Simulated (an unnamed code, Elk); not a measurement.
**GaNi: Kohn–Sham core eigenvalues**

```xyz
2
Lattice="2.8776 0.0000 0.0000 0.0000 2.8776 0.0000 0.0000 0.0000 2.8776" Properties=species:S:1:pos:R:3 pbc="T T T"
Ga    0.0000    0.0000    0.0000
Ni    1.4388    1.4388    1.4388
```

Atoms are numbered in the order listed.

Structure from Materials Project entry mp-1941 (possibly hypothetical), not relaxed further.

Spin polarisation is left out, and whether a magnetic state lies lower isn't shown here.

These are results of DFT, PBE, all-electron APW+lo, Dirac cores, scalar-relativistic bands (Elk 11.2.3 with local patches), not measurements.

Numerical set-up: a Γ-centred 10×10×10 k mesh, Fermi–Dirac smearing of 0.0816 eV, R·Kmax = 8 on the mean sphere radius, lmax = 10, no spin polarisation; the unnamed code's LAPW agrees with Elk's plain run of this crystal in finding no gap (where the two part, Elk's levels and gaps are left out).

Levels are Kohn–Sham eigenvalues in eV below the Fermi level. Cores are solved by the Dirac equation on point nuclei, without Breit or QED terms; the bands are scalar-relativistic. These are initial-state values: measured binding energies are usually larger (except deep s levels of the heaviest atoms), while splittings and shifts carry over better.

Ga1 (sphere radius 2.16 bohr, 29.25 e inside): 1s 10222.8, 2s 1257.65, 2p1/2 1112.79, 2p3/2 1085.13, 3s 143.95, 3p1/2 97.15, 3p3/2 93.52
Ni2 (sphere radius 2.16 bohr, 26.85 e inside): 1s 8202.7, 2s 973.68, 2p1/2 848.31, 2p3/2 830.82, 3s 103.30

(1) What are the spin–orbit splittings of the core shells of Ni2?

Answers

(1) 2p 17.5 eV.

Wall time with 2 atoms in the input: unnamed code, 47 s on one thread of Arm Neoverse V1. Time covers all that its run computed. Some hosts were shared, and the unnamed code was a development build.
